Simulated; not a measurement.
## Does Li2CO3 in C2/c form from CO2 and Li2O?

Plane-wave DFT with scalar-relativistic PAW potentials, cutoff 420 eV, Γ-centred meshes chosen by cell and gap, Gaussian smearing with energies taken to zero width. Every cell was relaxed (cell and atoms) in a run of its own, within the symmetry of its start. Functional: PBEsol.

The ternary relaxed to C2/c, 12 atoms in the computed cell, a = 8.331 Å, b = 4.981 Å, c = 6.162 Å, β = 114.4°; sites (symmetry × multiplicity) Li 1 × 8, C 2 × 4, O 1 × 8 + 2 × 4.

Total energies hold large constants for each element; a whole number of eV per atom of each element is taken off below, which cancels in a balanced reaction.

| compound | lowest structure computed | structures tried | V (Å³/atom) | gap on mesh (eV) | E (eV per formula unit, common shift removed) |
| --- | --- | --- | --- | --- | --- |
| Li2CO3 | C2/c | 1 | 9.71 | 5.08 | -12.2839 |
| CO2 | P4_2/mnm | 2 | 16.84 | 6.59 | -4.2457 |
| Li2O | Fm-3m | 1 | 8.01 | 4.88 | -5.8808 |

Balance the reaction and work out its energy at 0 K.

The balance is CO2 + Li2O → Li2CO3. ΔE = -2.157 eV per formula unit, -360 meV/atom, and the volume changes by -21.9 %. The ternary lies below these binaries, so it can form from them; whether it is stable also hangs on other ternaries and on other oxidation states, which this balance leaves out. Against the elements it is bound by 1.96 eV/atom, 5 times the size of this reaction energy: most of the binding is already in the binaries, and stability is decided by the small rest. A lower form of a binary that wasn't tried would raise the value, and a lower form of the ternary would lower it. This functional puts CO2 lowest in P4_2/mnm, which isn't its usual phase at room temperature.

Each cell of CO2 holds molecules, and where no dispersion correction was added their binding is poorly described.

Time and hardware: 6 timed runs behind this took 0.39 to 26 s of wall time each (median 5.1 s), on 1 to 4 threads of Arm Neoverse V1 (where recorded). Launch command of the longest: `dft run input.yaml --threads 4 --pin off --max-ram 12288MiB --backend cpu --events-out ev --progress --plain --runs-dir out`. Some hosts were shared, and the program was a development build.
